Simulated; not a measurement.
How the vibrations of TiH₂ change with volume

Theory: DFT LDA, scalar-relativistic, plane waves, PAW. Settings: 420 eV plane-wave cutoff, Γ-centred 18×18×18 mesh, Fermi-Dirac smearing of 0.15 eV. No spin polarisation. Phonons by linear response, acoustic sum rule imposed.

The cell, relaxed at this level:
```cif
data_structure
_symmetry_space_group_name_H-M 'Fm-3m'
_symmetry_Int_Tables_number 225
_cell_length_a 4.3457
_cell_length_b 4.3457
_cell_length_c 4.3457
_cell_angle_alpha 90.000
_cell_angle_beta 90.000
_cell_angle_gamma 90.000
_cell_volume 82.07
loop_
_atom_site_label
_atom_site_type_symbol
_atom_site_symmetry_multiplicity
_atom_site_Wyckoff_symbol
_atom_site_fract_x
_atom_site_fract_y
_atom_site_fract_z
_atom_site_occupancy
Ti1 Ti 4 a 0.00000 0.00000 0.00000 1
H1 H 8 c 0.25000 0.25000 0.25000 1
```

In a metal, frequencies depend on the k mesh and the smearing, soft modes most.

Cells at 0.98 and 1.02 times the equilibrium volume were relaxed in shape and atoms as far as symmetry leaves them free; γ = −d ln ν / d ln V, modes matched by rank.

(1) Give the optical frequencies at Γ (cm⁻¹) at the three volumes and the mode Grüneisen parameters.

(2) What pressures hold the two strained cells, and what bulk modulus follows?

Answers

(1)
```csv
0.98 V,V,1.02 V,γ,degeneracy
1218,1186,1155,1.32,3
1366,1339,1312,1.02,3
```

(2) 3.33 GPa at 0.98 V and -3.02 GPa at 1.02 V, so B = −dP/d ln V ≈ 159 GPa.

Cost: 6 runs of about 5.3 core-minutes in all, on Arm Neoverse V2 (shared hosts).